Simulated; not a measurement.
**Strain and field gradients in IrO2**

Cell: a COD entry whose atoms were relaxed with PBE, the cell held.

```
CELL_PARAMETERS angstrom
4.49900 0.00000 0.00000
0.00000 4.49900 0.00000
0.00000 0.00000 3.14600
ATOMIC_POSITIONS crystal
Ir 0.00000 0.00000 0.00000
Ir 0.50000 0.50000 0.50000
O 0.30792 0.30792 0.00000
O 0.19208 0.80792 0.50000
O 0.69208 0.69208 0.00000
O 0.80792 0.19208 0.50000
```

Atoms are numbered from 1 in the order listed; like atoms form one site, named after its first atom.

Computed with an electronic-structure code: DFT, PBE, plane waves and PAW, scalar-relativistic, collinear spin, 420 eV cutoff, Γ-centred 10×10×15 k-points, Fermi–Dirac smearing 0.05 eV. Start moments as typed (μB): 1 on each Ir, none on the rest.

The cell is stretched along z (the third Cartesian axis of the run's cell), x and y held, and the ions relax again each time.

| strain along z (%) | Ir: V along z (10²¹ V/m²) | O: V along z (10²¹ V/m²) |
| --- | --- | --- |
| -3 | -15.93 | 3.21 |
| -2 | -15.02 | 3.43 |
| -1 | -14.01 | 3.65 |
| 0 | -12.90 | 3.88 |
| +1 | ? | ? |
| +2 | -10.42 | 4.33 |
| +3 | -9.08 | 4.56 |

Q: Estimate the row at +1 % from the others.

A: Ir: -11.70; O: 4.10. Worked for Ir: a straight line through the other 6 rows has a slope of 1.150 × 10²¹ V/m² per per cent of strain and gives -11.55 at +1 %, against -11.70 from the run; over all rows the step per per cent runs from 0.91 at the compressed end to 1.34 at the stretched end, so the response isn't a straight line. Worked for O: a straight line through the other 6 rows has a slope of 0.225 × 10²¹ V/m² per per cent of strain and gives 4.10 at +1 %, against 4.10 from the run, so the response is nearly linear here.

At this cell the PBE pressure is 7 GPa, so with PBE the cell would grow if it were relaxed. With no gap above 0.1 eV, as in a metal, the gradients can converge slowly in k. Spin–orbit coupling is left out, which by the program's warning shifts gradients at and beside heavy atoms such as Ir by some per cent, and by up to a factor of two. Semilocal functionals can leave a metal where correlation in the d or f shell opens a gap in the real compound, and that would change the values at and beside Ir. The start moments die out, and the run ends without spin.

Timing: 7 timed runs behind this (inputs of 6 atoms) took 50 to 58 s of wall time each (median 55 s), on one thread of Intel Xeon 6975P-C (Granite Rapids). Launch command: `dft run input.yaml --threads 1 --pin off --max-ram 3072MiB --backend cpu --events-out ev --progress --plain --runs-dir out`. The hosts were shared, and the program was a development build.
